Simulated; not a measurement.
# SnS (Cmcm) in the unnamed code: relaxation of cell and atoms with HSE06

Aim: the relaxation of cell and atoms of SnS with HSE06.

Everything below comes from runs of the unnamed code. Logs are shortened: lines on timing, memory, paths and dates and some standing lists are left out, and cuts for length are marked.

**1. The crystal as given**

The structure is orthorhombic, space group Cmcm (No. 63). Conventional cell: a = 4.148 Å, b = 11.480 Å, c = 4.177 Å, α = 90.00°, β = 90.00°, γ = 90.00°. Sn (site symmetry m2m) has 5 S at 2.63 to 2.96 Å as nearest neighbours. S (site symmetry m2m) has 5 Sn at 2.63 to 2.96 Å as nearest neighbours.

Measurements of this composition are mostly on another form, of space group No. 62.

**2. Relaxation of cell and atoms, HSE06**

The input, input:

```
crystal:
  lattice:
    - [2.074, -5.74, 0.0]
    - [2.074, 5.74, 0.0]
    - [0.0, 0.0, 4.177]
  atoms:
    - { symbol: Sn, position: [0.12, 0.88, 0.75] }
    - { symbol: Sn, position: [0.88, 0.12, 0.25] }
    - { symbol: S, position: [0.349, 0.651, 0.75] }
    - { symbol: S, position: [0.651, 0.349, 0.25] }
hamiltonian:
  xc: hse06
  pseudopotentials: { kind: paw }
kpoints:
  mp_grid: { grid: [4, 4, 4] }
scf:
  occupations: { method: fermi_dirac, width: 0.05 }
output:
  forces: true
  stress: true
  eigenvalues: true
relax:
  f_tol: 0.01
  max_steps: 40
  cell: { stress_tol: 0.05 }
```

Potentials or basis: unnamed-code PAW.

Log:

```text
GPUs: using 1 of 1 available (devices: 1).
Engine: dft, x86_64-unknown-linux-gnu
Pseudopotentials: kind: paw
Pseudopotential: Sn, paw, valence charge 14, recommended cutoff 420 eV (normal), Sn.paw
Pseudopotential: S, paw, valence charge 6, recommended cutoff 420 eV (normal), S.paw
Functional definition: HSE06
  parameter a = 0.25
  parameter omega = 0.11/bohr
  exchange = pbe_x - a*pbe_x_sr(omega) + a*exact_x_sr(omega)
  correlation = pbe_c
device memory: the entry about to start is reckoned to put 1.0 GiB on a device that reports 38.8 GiB free (of which the cap on the GPU budget leaves the run 18.0 GiB)
GPU FFT provider: cuFFT
GPU libraries: cuBLAS 13.8.2, cuFFT 12.4.0, cuSOLVER 12.3.4
Crystal: 4 atoms, lattice volume = 99.452 Å³
Basis set: ecut = 420 eV, 1941 PW (Γ), exchange–correlation on 90×90×60 points (8 copies of the dense FFT grid, shifted against one another)
Bands: 24, of which v1, the nominal top of the filled ones, is band 20 counted from 1 (19 counted from 0)
Symmetry: 8 space group operations
Space group: Cmcm (ITA 63), of the structure as read, at distance tolerance 4.6e-5 Å
k-points: 21 of 64
Non-local potential: Sn, projectors of the file, l = 0: 2, l = 1: 2, l = 2: 2, l = 3: 2
Non-local potential: S, projectors of the file, l = 0: 2, l = 1: 2, l = 2: 2
PAW form: soft (Blöchl's): semilocal exchange-correlation on the pseudo side does not see the compensation charge
PAW frozen core: Sn, regenerated for the run's functional, and the local potential with it (the file was generated under x = pbe(κ = 0.804, μ = 0.2195149727645171), c = pbe(β = 0.06672455060314922))
PAW frozen core: S, regenerated for the run's functional, and the local potential with it (the file was generated under x = pbe(κ = 0.804, μ = 0.2195149727645171), c = pbe(β = 0.06672455060314922))
PAW one-centre angular grid: Sn, 590 points (default); XC on 64 Gauss nodes
PAW one-centre angular grid: S, 110 points (default); XC on 64 Gauss nodes
Initial density: superposition of atomic densities (neutral atoms: chi_scale 0, normalization atom), corrected by the library's trained network
Initial wavefunctions: pseudopotential atomic-orbital guess
GPU buffer pool allocated for 60750 grid points (all kernels)
GPU transforms: local potential and band sums: pruned to the plane-wave sphere, on 45×45×27
Functional: x = pbe(κ = 0.804, μ = 0.2195149727645171), c = pbe(β = 0.06672455060314922), warm-up for x = pbe(κ = 0.804, μ = 0.2195149727645171) + 0.25 (exact − pbe) at short range (hse, ω = 0.20786987370883472 Å⁻¹), c = pbe(β = 0.06672455060314922); HSE06 as pw.x's `hse` composes it (authors' and Libxc's form: `xc: wpbeh`)
SCF iter   1: F=—  HF=-13854.273694 eV  |F-HF|=—  |Δ(HF+E_count)|=         —  Δρ=1.67e-3  dr2=3.52e-3  ethr=1.77e-3  ⟨swp⟩=8.1  Hψ=2202  notcnv=1
preconditioner: auto → none  [insulator: Δε(μ)=0.817 eV  Ē_g=16.060 eV  σ=0.050 eV  W_gap=1.00  n_scr=26 (ndim 8)  ℏωp=23.5 eV  f_vac=0.000  D(μ)=0.00/eV (n_scr^D=0)]
SCF iter   2: F=—  HF=-13854.275032 eV  |F-HF|=—  |Δ(HF+E_count)|=   1.34e-3  Δρ=7.92e-4  dr2=7.58e-4  ethr=8.80e-6  ⟨swp⟩=6.1  Hψ=1718  notcnv=0  defer=12
SCF iter   3: F=—  HF=-13854.275118 eV  |F-HF|=—  |Δ(HF+E_count)|=   8.58e-5  Δρ=3.62e-4  dr2=2.14e-4  ethr=1.89e-6  ⟨swp⟩=4.2  Hψ=1374  notcnv=0  defer=2
iter 4 solved again at ethr=2.32e-8 eV; its pass at ethr=5.36e-7 eV (dr2=9.26e-6 eV) is discarded
SCF iter   4: F=—  HF=-13854.275159 eV  |F-HF|=—  |Δ(HF+E_count)|=   4.08e-5  Δρ=1.16e-4  dr2=8.58e-6  ethr=2.32e-8  ⟨swp⟩=4.5  Hψ=2308  notcnv=0
SCF iter   5: F=—  HF=-13854.275171 eV  |F-HF|=—  |Δ(HF+E_count)|=   1.20e-5  Δρ=3.24e-5  dr2=1.48e-6  ethr=2.14e-8  ⟨swp⟩=3.9  Hψ=1313  notcnv=0
SCF iter   6: F=—  HF=-13854.275171 eV  |F-HF|=—  |Δ(HF+E_count)|=   5.36e-8  Δρ=1.12e-5  dr2=2.36e-7  ethr=3.69e-9  ⟨swp⟩=3.0  Hψ=1009  notcnv=0
SCF iter   7: F=—  HF=-13854.275171 eV  |F-HF|=—  |Δ(HF+E_count)|=   2.28e-8  Δρ=2.68e-6  dr2=4.00e-9  ethr=5.90e-10  ⟨swp⟩=4.0  Hψ=1387  notcnv=0
SCF iter   8: F=—  HF=-13854.275171 eV  |F-HF|=—  |Δ(HF+E_count)|=   2.02e-9  Δρ=1.18e-6  dr2=2.17e-9  ethr=1.00e-11  ⟨swp⟩=4.1  Hψ=1701  notcnv=0
SCF iter   9: F=—  HF=-13854.275171 eV  |F-HF|=—  |Δ(HF+E_count)|=  4.58e-10  Δρ=6.32e-7  dr2=6.42e-10  ethr=5.42e-12  ⟨swp⟩=3.0  Hψ=998  notcnv=0
SCF iter  10: F=-13854.275171 eV  HF=-13854.275171 eV  |F-HF|=3.64e-12  |Δ(HF+E_count)|=  1.51e-10  Δρ=8.52e-8  dr2=6.04e-12  ethr=1.61e-12  ⟨swp⟩=4.0  Hψ=1369  notcnv=0
SCF 1 converged in 10 iterations: F = -13854.275171 eV  dr2 = 6.04e-12
device memory: the entry about to start is reckoned to put 1.5 GiB (of the 1.6 GiB reckoned in all, the device holds 0.1 GiB already) on a device that reports 38.7 GiB free (of which the cap on the GPU budget leaves the run 17.9 GiB)
GPU FFT provider: cuFFT
GPU libraries: cuBLAS 13.8.2, cuFFT 12.4.0, cuSOLVER 12.3.4
Initial density: handed on by an earlier stage of this run
Initial wavefunctions: those handed on with the density
GPU buffer pool allocated for 60750 grid points (all kernels)
[... 379 lines left out ...]
Exchange kernel: α = 0.2500, screened, ω = 0.2079 Å⁻¹, Wigner–Seitz truncation, v(0) = 1039.9136 eV·Å³, q-mesh 4×4×4, nearest image of the exchange supercell L = 16.32 Å, pair-density grid 25×25×18, without the augmentation charges, whose exchange is taken in its separable form by FFT convolution over the k-point mesh (sized by the pseudopotential files, 27×45×30 at the most), smooth part of the exact exchange by density-matrix convolution in up to 3.11 GiB of GPU memory as planned if the GPU has room (build and FFT work areas not counted)
Frozen-core exchange: fock
iter 1 solved again at ethr=1.34e-9 eV; its pass at ethr=1.00e-1 eV (dr2=5.35e-7 eV) is discarded
SCF iter   1: F=—  HF=-13863.447638 eV  |F-HF|=—  |Δ(HF+E_count)|=         —  Δρ=4.90e-5  dr2=3.59e-7  ethr=1.34e-9  ⟨swp⟩=18.0  Hψ=4143  notcnv=14
preconditioner: auto → none  [insulator: Δε(μ)=0.949 eV  Ē_g=18.829 eV  σ=0.050 eV  W_gap=1.00  n_scr=26 (ndim 8)  ℏωp=23.7 eV  f_vac=0.000  D(μ)=0.00/eV (n_scr^D=0)]
SCF iter   2: F=—  HF=-13863.447639 eV  |F-HF|=—  |Δ(HF+E_count)|=   6.15e-7  Δρ=2.42e-5  dr2=1.04e-7  ethr=8.17e-10  ⟨swp⟩=2.3  Hψ=939  notcnv=0  defer=2
iter 3 solved again at ethr=4.49e-12 eV; its pass at ethr=1.78e-10 eV (dr2=1.80e-9 eV) is discarded
SCF iter   3: F=—  HF=-13863.447639 eV  |F-HF|=—  |Δ(HF+E_count)|=   2.37e-7  Δρ=2.95e-6  dr2=7.86e-8  ethr=4.49e-12  ⟨swp⟩=3.6  Hψ=2505  notcnv=0  defer=1
SCF iter   4: F=—  HF=-13863.447641 eV  |F-HF|=—  |Δ(HF+E_count)|=   1.66e-6  Δρ=6.34e-6  dr2=2.83e-8  ethr=4.49e-12  ⟨swp⟩=7.3  Hψ=2223  notcnv=0  defer=59
SCF iter   5: F=—  HF=-13863.447641 eV  |F-HF|=—  |Δ(HF+E_count)|=   1.89e-8  Δρ=7.81e-7  dr2=8.35e-10  ethr=4.49e-12  ⟨swp⟩=6.6  Hψ=2083  notcnv=0  defer=33
SCF iter   6: F=-13863.447641 eV  HF=-13863.447641 eV  |F-HF|=7.28e-11  |Δ(HF+E_count)|=  1.64e-10  Δρ=3.07e-7  dr2=2.96e-10  ethr=1.63e-12  ⟨swp⟩=4.7  Hψ=1247  notcnv=0  defer=2
SCF 25 stopped early in 6 iterations: F = -13863.447641 eV  dr2 = 2.96e-10
  Residual-converged pass: ⟨swp⟩=3.2  Hψ=1132  notcnv=0  max |occ|·‖R‖ = 5.0e-7 eV (tolerance 5.3e-7 eV)  dr2=3.03e-10  dr2_onsite=6.05e-12  max |Δocc| = 4.4e-16
hybrid outer 1: dexx = +2.284e-6 eV, tail = 1.50e-8 eV
GPU FFT provider: cuFFT
GPU libraries: cuBLAS 13.8.2, cuFFT 12.4.0, cuSOLVER 12.3.4
GPU buffer pool allocated for 60750 grid points (all kernels)
GPU transforms: local potential and band sums: pruned to the plane-wave sphere, on 45×45×27
Exchange kernel: α = 0.2500, screened, ω = 0.2079 Å⁻¹, Wigner–Seitz truncation, v(0) = 1039.9136 eV·Å³, q-mesh 4×4×4, nearest image of the exchange supercell L = 16.32 Å, pair-density grid 25×25×18, without the augmentation charges, whose exchange is taken in its separable form by FFT convolution over the k-point mesh (sized by the pseudopotential files, 27×45×30 at the most), smooth part of the exact exchange by density-matrix convolution in up to 3.11 GiB of GPU memory as planned if the GPU has room (build and FFT work areas not counted)
Frozen-core exchange: fock
SCF iter   1: F=—  HF=-13863.447642 eV  |F-HF|=—  |Δ(HF+E_count)|=         —  Δρ=9.99e-7  dr2=4.38e-10  ethr=1.87e-10  ⟨swp⟩=14.1  Hψ=1768  notcnv=0
preconditioner: auto → none  [insulator: Δε(μ)=0.949 eV  Ē_g=18.254 eV  σ=0.050 eV  W_gap=1.00  n_scr=26 (ndim 8)  ℏωp=23.7 eV  f_vac=0.000  D(μ)=0.00/eV (n_scr^D=0)]
SCF iter   2: F=—  HF=-13863.447642 eV  |F-HF|=—  |Δ(HF+E_count)|=  1.58e-10  Δρ=2.63e-7  dr2=6.43e-11  ethr=1.06e-12  ⟨swp⟩=3.8  Hψ=1396  notcnv=0
SCF iter   3: F=—  HF=-13863.447642 eV  |F-HF|=—  |Δ(HF+E_count)|=  3.64e-12  Δρ=1.22e-7  dr2=5.80e-11  ethr=1.00e-12  ⟨swp⟩=2.0  Hψ=926  notcnv=0
SCF iter   4: F=-13863.447642 eV  HF=-13863.447642 eV  |F-HF|=1.09e-11  |Δ(HF+E_count)|=  2.62e-10  Δρ=1.38e-7  dr2=1.84e-11  ethr=1.00e-12  ⟨swp⟩=5.6  Hψ=1201  notcnv=0
SCF 26 converged in 4 iterations: F = -13863.447642 eV  dr2 = 1.84e-11
  Residual-converged pass: ⟨swp⟩=4.0  Hψ=1393  notcnv=0  max |occ|·‖R‖ = 1.3e-7 eV (tolerance 1.3e-7 eV)  dr2=2.01e-11  dr2_onsite=1.77e-12  max |Δocc| = 8.6e-15
hybrid outer 2: dexx = +2.552e-10 eV, tail = 6.11e-11 eV, Δε = 4.08e-5 eV (about 2.97e-6 eV left of the loop's levels), ΔF = 4.56e-5 eV/Å (tail 4.85e-5)
relax step   7: F+E_penalty+E_count = -13863.44764156 eV  Δ(F+E_penalty+E_count) = -1.774e-5 eV  max|allowed force component| = 1.906e-3 eV/Å  Δτ_max = 0.0000 Å  P = +0.004 GPa  Ω = 98.570 Å³  stress off target by 3.27e-2 GPa  SCF on the basis re-selected at this cell (its energy is not comparable with the rows above)  (10 SCF iters)
basis re-selected at this cell: Δ(F+E_penalty+E_count) = -1.774e-5 eV, ΔP = -0.000 GPa vs the last step (what re-selecting the basis moved, of the pressure what is left beyond the Pulay correction that the steps carried, after the strain that the cell walked since its last selection, with what the two solves' SCF thresholds leave and, on support functions, any second-order correction that the steps lacked; it is no measure of the basis error at this ecutwfc). This SCF's stress stands 3.27e-2 GPa from its target on what of the cell is left free (relax.cell.stress_tol is 5.00e-2 GPa) and its largest allowed force component is 1.91e-3 eV/Å (relax.f_tol is 1.00e-2 eV/Å): within both
hybrid SCF converged: 2 outer / 10 inner (+0 warm-up), last move |dexx| = 2.55e-10 eV, tail = 6.11e-11 eV
Stability not checked: this state was not tested for a lower state beside it, because the functional holds exact exchange (a hybrid, or Hartree-Fock), whose exchange loop this test does not read (fock_operator; see scf.lower_state_search)
Free energy (F): -13863.447642 eV
Frozen-core exchange: fock
Harris-Foulkes:  -13863.447642 eV  (|F-HF|=1.09e-11)
Internal energy: -13863.447637 eV  (E = F + TS)
E sigma→0 (E₀):  -13863.447640 eV
Entropy (-TS):   -0.000004 eV (-0.001 meV/atom)
Fermi energy:    8.246849 eV
--- Per-component energies (eV) ---
  E_band       = -278.984965
  E_kinetic    = 581.722957
  E_local      = -2208.064583  (includes V_loc(G=0)·N_el)
  E_nonlocal   = -10.523110
  E_hartree    = 1252.897694
  E_xc         = -757.865001
  E_vxc        = -294.892171  (∫ρ·V_xc dr)
  E_exx        = -94.820653  (= α·E_x^exact, valence–valence)
  E_paw        = -9585.336703  (= ΣΔE_a)
  E_vpaw       = -663.382139  (= ΣTr[D̂ρ^β])
  E_aug_tail   = 0.000002  (compensation charges beyond the density's cutoff)
  E_ewald      = -3041.789290
  E_core_change = 0.331049  (= ΣΔE_core)
  E_smearing   = -0.000004  (= −TS)
  E_closure    = -0.000000  (closes the sum)
  Σ components = -13863.447642   (vs F -13863.447642, Δ=0.00e0)
--- Forces (eV/Å), atoms counted from 1 ---
  atom   1  Sn     0.00000000     0.00121581    -0.00000000
  atom   2  Sn     0.00000000    -0.00121581     0.00000000
  atom   3  S      0.00000000    -0.00190572     0.00000000
  atom   4  S      0.00000000     0.00190572    -0.00000000
  max |Σ_I F_I| component: 0.00e0 eV/Å
--- Stress (GPa, compression-positive) ---
       -0.012946      -0.000000       0.000000
       -0.000000       0.032740      -0.000000
        0.000000      -0.000000      -0.007333
  P = ⅓ Tr σ = 0.0042 GPa (0.042 kbar)
--- Band table (eV; the first three rows and the last of 21) ---
  k-point 0: bands = ["-15.7146", "-15.7097", "-15.7019", "-15.6992", "-15.6797", "-15.6508", "-15.6470", "-15.6256", "-15.6192", "-15.5965", "-7.6788", "-5.7167", "1.0519", "1.8732", "2.7354", "3.5663", "3.8102", "5.0771", "5.4187", "7.1836", "11.9364", "12.6944", "12.8017", "13.6378"]
  k-point 1: bands = ["-15.7089", "-15.7073", "-15.7050", "-15.7040", "-15.6720", "-15.6458", "-15.6450", "-15.6230", "-15.6188", "-15.6071", "-7.2961", "-5.7883", "-0.0149", "1.2532", "2.4678", "4.3121", "4.3884", "5.3958", "6.4964", "6.8151", "11.0853", "11.1343", "11.1717", "12.5387"]
  k-point 2: bands = ["-15.7154", "-15.7154", "-15.6990", "-15.6990", "-15.6525", "-15.6525", "-15.6283", "-15.6283", "-15.6196", "-15.6196", "-6.3958", "-6.3958", "-0.2214", "-0.2214", "3.7458", "3.7458", "5.3464", "5.3464", "7.3210", "7.3210", "9.4987", "9.4987", "10.4008", "10.4008"]
  k-point 20: bands = ["-15.7137", "-15.7137", "-15.6984", "-15.6984", "-15.6643", "-15.6643", "-15.6213", "-15.6213", "-15.6160", "-15.6160", "-6.3533", "-6.3533", "-0.7493", "-0.7493", "5.2665", "5.2665", "5.2692", "5.2692", "6.7847", "6.7847", "10.2755", "10.2755", "10.8272", "10.8272"]
--- Relaxed structure (6 steps of the walk, 6 accepted, 1 SCFs on fresh bases) ---
  F+E_penalty+E_count = -13863.44764156 eV   max|allowed force component| = 1.906e-3 eV/Å   (the final SCF, on the basis selected at the relaxed cell)
  cell:  # Å, volume = 98.5695 Å³
    - [2.0393901027511836, -5.9203343252104, 0.0]
    - [2.0393901027511836, 5.9203343252104, 0.0]
    - [0.0, 0.0, 4.0819347576789555]
  atoms:
    - { symbol: Sn, position: [0.12887346644347253, 0.8711265335565274, 0.7499999999999999] }
    - { symbol: Sn, position: [0.8711265335565274, 0.12887346644347253, 0.24999999999999997] }
    - { symbol: S, position: [0.3449048529768861, 0.6550951470231138, 0.7499999999999999] }
    - { symbol: S, position: [0.6550951470231138, 0.3449048529768861, 0.24999999999999997] }
```

Run time: 2.3 min. Hardware: 1 × NVIDIA H100 80GB HBM3 with 2 threads of AMD EPYC 7R13 (Zen 3), shared host; peak memory 2.4 GiB.

Results:

```yaml
Free_energy: -13863.4476 eV
Relaxed_volume: 24.64 Å³/atom
Relaxed_cell: a = 6.262 Å, b = 6.262 Å, c = 4.082 Å, α = 90.00°, β = 90.00°, γ = 141.99°
Space_group_after_relaxing_to_0.05_Å: Cmcm (No. 63)
Energy_gained_by_relaxing: 26.0 meV/atom
Ionic_steps: 7
Pressure_after_relaxing: 0.0 GPa
Band_gap_on_the_k_mesh: 0.95 eV, indirect (least direct gap 1.67 eV)
```

Step by step:
```csv
step,energy change (eV),largest force (eV/Å),volume (Å³)
1,0.0000,0.7038,99.45
2,-0.0265,0.5816,96.01
3,-0.0991,0.1166,98.57
4,-0.1031,0.0510,98.32
5,-0.1042,0.0028,98.47
6,-0.1042,0.0022,98.57
7,-0.1042,0.0019,98.57
```

Final structure:
```
Sn S
1.0
     2.03939   -5.92033    0.00000
     2.03939    5.92033    0.00000
     0.00000    0.00000    4.08193
Sn S
2 2
Direct
  0.12887 0.87113 0.75000
  0.87113 0.12887 0.25000
  0.34490 0.65510 0.75000
  0.65510 0.34490 0.25000
```

Caveat: the plane-wave basis is chosen anew once the cell has moved, so the energies of steps on either side of that aren't comparable; spin-orbit coupling is left out, which moves the levels of the heavy elements; the PAW data sets come from PBE, with cores solved anew for the run's functional, which leaves a small shift of forces and pressure.
